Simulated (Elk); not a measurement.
An Elk run on NbIr with settings drawn from a wide range, so not all are converged; totals and levels move with the basis, and no second program has checked them. Method: Elk 11.2.3 with local patches, DFT, PBE, all-electron APW+lo, Dirac cores, scalar-relativistic bands. Elk's input is in atomic units.

Command: `OMP_NUM_THREADS=1 elk` The run took about 30 s on 1 thread of a shared machine.

```
tasks
  0
  110
  115

xctype
  20

rgkmax
  8.5

gmaxvr
  12

lmaxapw
  8

lmaxo
  8

lmaxi
  4

nrmtscf
  2

nempty
  12

epspot
  1e-06

epsengy
  0.0001

maxscl
  60

swidth
  0.008

stype
  1

lradstp
  4

mixtype
  3

hmaxvr
  6

tforce
  .false.

sppath
  './'

avec
  5.36554911778 0.00000000000 0.00000000000
  0.00000000000 5.36554911778 0.00000000000
  0.00000000000 0.00000000000 7.22213908259

atoms
  2
  'Nb.in'
  1
  0.500000000000 0.500000000000 0.500000000000   0.000 0.000 0.000
  'Ir.in'
  1
  0.000000000000 0.000000000000 0.000000000000   0.000 0.000 0.000

ngridk
  6 6 5
```

Muffin-tin radii in the species files: Ir 2.51, Nb 2.33 bohr.

The cell is the one relaxed in the Materials Project (mp-1359), not relaxed further here; entries there can be hypothetical. The listed cell was then made from it by scaling, straining or moving an atom.

No spin–orbit coupling, which matters for the heavy atoms here.

INFO.OUT:

```
┌─────────────────────────┐
│ Elk code version 11.2.3 │
└─────────────────────────┘

All units are atomic (Hartree, Bohr, etc.)

┌─────────────────────────────────────────────────┐
│ Ground-state run starting from atomic densities │
└─────────────────────────────────────────────────┘

Lattice vectors :
   5.365549118       0.000000000       0.000000000
   0.000000000       5.365549118       0.000000000
   0.000000000       0.000000000       7.222139083

Reciprocal lattice vectors :
   1.171023724       0.000000000       0.000000000
   0.000000000       1.171023724       0.000000000
   0.000000000       0.000000000      0.8699895191

Unit cell volume      :    207.9190095
Brillouin zone volume :    1.193013636

Muffin-tin inner radius fraction :   0.1000000000E-01

Nuclei treated as point charges

Species : 1 (Nb)
 parameters loaded from : Nb.in
 name : niobium
 nuclear charge    :   -41.00000000
 electronic charge :    41.00000000
 atomic mass :    169357.9704
 muffin-tin radius :    2.330000000
 number of radial points in muffin-tin :   1197
 inner part over the whole radius :   0.9652346353E-02
 number on inner part of muffin-tin    :    861
 approximate nuclear radius :   0.8268951942E-04
 number of mesh points to nuclear radius :    455
 atomic positions (lattice), magnetic fields (Cartesian) :
  1 :   0.00000000  0.00000000  0.00000000    0.00000000  0.00000000  0.00000000

Species : 2 (Ir)
 parameters loaded from : Ir.in
 name : iridium
 nuclear charge    :   -77.00000000
 electronic charge :    77.00000000
 atomic mass :    350390.1562
 muffin-tin radius :    2.510000000
 number of radial points in muffin-tin :   1397
 inner part over the whole radius :   0.9553690650E-02
 number on inner part of muffin-tin    :   1013
 approximate nuclear radius :   0.1024342351E-03
 number of mesh points to nuclear radius :    563
 atomic positions (lattice), magnetic fields (Cartesian) :
  1 :   0.50000000  0.50000000  0.50000000    0.00000000  0.00000000  0.00000000

Total number of atoms per unit cell :    2
Total muffin-tin volume :    119.2238098
 ratio of muffin-tin to unit cell volume :   0.5734146682

Spin treatment :
 spin-unpolarised

Number of Bravais lattice symmetries :   16
Number of crystal symmetries         :   16
Crystal has inversion symmetry
Real symmetric eigensolver will be used

k-point grid :      6     6     5
k-point offset :    0.000000000       0.000000000       0.000000000
k-point set is reduced with full crystal symmetry group
Total number of k-points :       30

Muffin-tin radius times maximum |G+k| :    8.500000000
 using average radius
Maximum |G+k| for APW functions       :    3.512396694
Maximum (1/2)|G+k|²                   :    6.168465269
Maximum |G| for potential and density :    12.00000000
Constant for pseudocharge density :    8
 order of it for each species :   15  15
 order of it for pair densities of each species (exact exchange by exxq0 0: 17) :   13  15
Radial integration step length :    4

G-vector grid sizes :     21    21    28
Number of G-vectors :     6079

Maximum angular momentum used for
 APW functions            :    8
 outer part of muffin-tin :    8
 inner part of muffin-tin :    4

Total nuclear charge    :   -118.0000000
Total core charge       :    76.00000000
Total valence charge    :    42.00000000
Total excess charge     :    0.000000000
Total electronic charge :    118.0000000

Effective Wigner radius, rₛ :   0.7492749159

Number of empty states         :     24
Total number of valence states :     46
Total number of core states    :     76

Third-order local-orbitals added for an l without core states : T
Total number of local-orbitals :     56

Exchange-correlation functional :     20     0     0
 Perdew-Burke-Ernzerhof, Phys. Rev. Lett. 77, 3865 (1996)
 gradient requirement :    1
 generalised gradient approximation (GGA)

Smearing type :    1
 Methfessel-Paxton order 1, Phys. Rev. B 40, 3616 (1989)
Smearing width :   0.8000000000E-02
Effective electronic temperature (K) :    2526.200198

Mixing type :    3
 Broyden mixing, J. Phys. A: Math. Gen. 17, L317 (1984)

Kohn-Sham potential initialised from atomic data

┌──────────────────────────────┐
│ Self-consistent loop started │
└──────────────────────────────┘

┌─────────────────┐
│ Loop number : 1 │
└─────────────────┘

Energies :
 Fermi                       :     0.33848003552596
 sum of occupied eigenvalues :     -13228.882141972
 electron kinetic            :      24303.195250078
 core electron kinetic       :      23460.644972142
 Coulomb                     :     -45514.773234913
 Coulomb potential           :     -36905.098145681
 nuclear-nuclear             :     -2239.7585647740
 electron-nuclear            :     -49697.194421068
 Hartree                     :      6422.1797509288
 Madelung                    :     -27062.224162072
 xc potential                :     -626.97924636924
 exchange                    :     -461.19905184346
 correlation                 :     -6.8807142402407
 total energy                :     -21679.657750918

Density of states at Fermi energy :    37.60950854
 (states/Hartree/unit cell)

Estimated indirect band gap :   0.2947343203E-02
 from k-point 25 to k-point 15
Estimated direct band gap   :   0.7806404195E-02
 at k-point 15

Charges :
 core                        :    76.00000000
 valence                     :    42.00000000
 interstitial                :    3.978007815
 muffin-tins (core leakage)
  species : 1 (Nb)
   atom 1                    :    38.01119112     (  0.7347482455E-05)
  species : 2 (Ir)
   atom 1                    :    76.01080106     (  0.1157184897E-02)
 total in muffin-tins        :    114.0219922
 total calculated charge     :    117.9989847
 total charge                :    118.0000000
 error                       :   0.1015306859E-02

┌─────────────────┐
│ Loop number : 2 │
└─────────────────┘

Energies :
 Fermi                       :     0.33969371270901
 sum of occupied eigenvalues :     -13228.739844267
 electron kinetic            :      24303.128256788
 core electron kinetic       :      23460.621602997
 Coulomb                     :     -45514.807378863
 Coulomb potential           :     -36905.346405665
 nuclear-nuclear             :     -2239.7585647740
 electron-nuclear            :     -49697.013459824
 Hartree                     :      6421.9646457352
 Madelung                    :     -27062.134176030
 xc potential                :     -626.52169538952
 exchange                    :     -461.19950228100
 correlation                 :     -6.8807056454105
 total energy                :     -21679.759330001

Density of states at Fermi energy :    36.36659812
 (states/Hartree/unit cell)

Estimated indirect band gap :   0.2828366549E-02
 from k-point 25 to k-point 15
Estimated direct band gap   :   0.7165475907E-02
 at k-point 15

Charges :
 core                        :    76.00000000
 valence                     :    42.00000000
 interstitial                :    3.978957241
 muffin-tins (core leakage)
  species : 1 (Nb)
   atom 1                    :    38.02718859     (  0.7331639381E-05)
  species : 2 (Ir)
   atom 1                    :    75.99385417     (  0.1156972623E-02)
 total in muffin-tins        :    114.0210428
 total calculated charge     :    117.9989851
 total charge                :    118.0000000
 error                       :   0.1014879203E-02

RMS change in Kohn-Sham potential (target) :   0.1300304123     (  0.1000000000E-05)
Absolute change in total energy (target)   :   0.1015790827     (  0.1000000000E-03)

[... loops left out ...]

┌──────────────────┐
│ Loop number : 15 │
└──────────────────┘

Energies :
 Fermi                       :     0.52880194172488
 sum of occupied eigenvalues :     -13209.586115278
 electron kinetic            :      24308.796416413
 core electron kinetic       :      23460.799563041
 Coulomb                     :     -45519.091756917
 Coulomb potential           :     -36906.118757087
 nuclear-nuclear             :     -2239.7585647740
 electron-nuclear            :     -49705.061204817
 Hartree                     :      6425.7280126744
 Madelung                    :     -27066.032378373
 xc potential                :     -612.26377460428
 exchange                    :     -461.47176318424
 correlation                 :     -6.8788456791803
 total energy                :     -21678.645949367

Density of states at Fermi energy :    52.98716917
 (states/Hartree/unit cell)

Estimated indirect band gap :   0.2877207093E-02
 from k-point 12 to k-point 24
Estimated direct band gap   :   0.9411508351E-02
 at k-point 15

Charges :
 core                        :    76.00000000
 valence                     :    42.00000000
 interstitial                :    3.810401674
 muffin-tins (core leakage)
  species : 1 (Nb)
   atom 1                    :    38.53575829     (  0.6857831973E-05)
  species : 2 (Ir)
   atom 1                    :    75.65384003     (  0.1081560680E-02)
 total in muffin-tins        :    114.1895983
 total calculated charge     :    117.9990712
 total charge                :    118.0000000
 error                       :   0.9287993266E-03

RMS change in Kohn-Sham potential (target) :   0.8807466211E-06 (  0.1000000000E-05)
Absolute change in total energy (target)   :   0.1480985520E-04 (  0.1000000000E-03)

Convergence targets achieved

┌──────────────────┐
│ Loop number : 16 │
└──────────────────┘

Energies :
 Fermi                       :     0.52880280581885
 sum of occupied eigenvalues :     -13209.586050644
 electron kinetic            :      24308.796441297
 core electron kinetic       :      23460.799538756
 Coulomb                     :     -45519.091727869
 Coulomb potential           :     -36906.118671893
 nuclear-nuclear             :     -2239.7585647740
 electron-nuclear            :     -49705.061234030
 Hartree                     :      6425.7280709352
 Madelung                    :     -27066.032391922
 xc potential                :     -612.26382004831
 exchange                    :     -461.47176339811
 correlation                 :     -6.8788456284651
 total energy                :     -21678.645895598

Density of states at Fermi energy :    52.98747224
 (states/Hartree/unit cell)

Estimated indirect band gap :   0.2877209171E-02
 from k-point 12 to k-point 24
Estimated direct band gap   :   0.9411457221E-02
 at k-point 15

Charges :
 core                        :    76.00000000
 valence                     :    42.00000000
 interstitial                :    3.810399344
 muffin-tins (core leakage)
  species : 1 (Nb)
   atom 1                    :    38.53575766     (  0.6857826548E-05)
  species : 2 (Ir)
   atom 1                    :    75.65384299     (  0.1081560206E-02)
 total in muffin-tins        :    114.1896007
 total calculated charge     :    117.9990712
 total charge                :    118.0000000
 error                       :   0.9287988393E-03

┌──────────────────────────────┐
│ Self-consistent loop stopped │
└──────────────────────────────┘

Warning : core states of species 2 leak from the muffin-tin :   0.1081560206E-02

Wrote STATE.OUT
```

Elk prints its gap estimates for metals too, where they mean nothing.
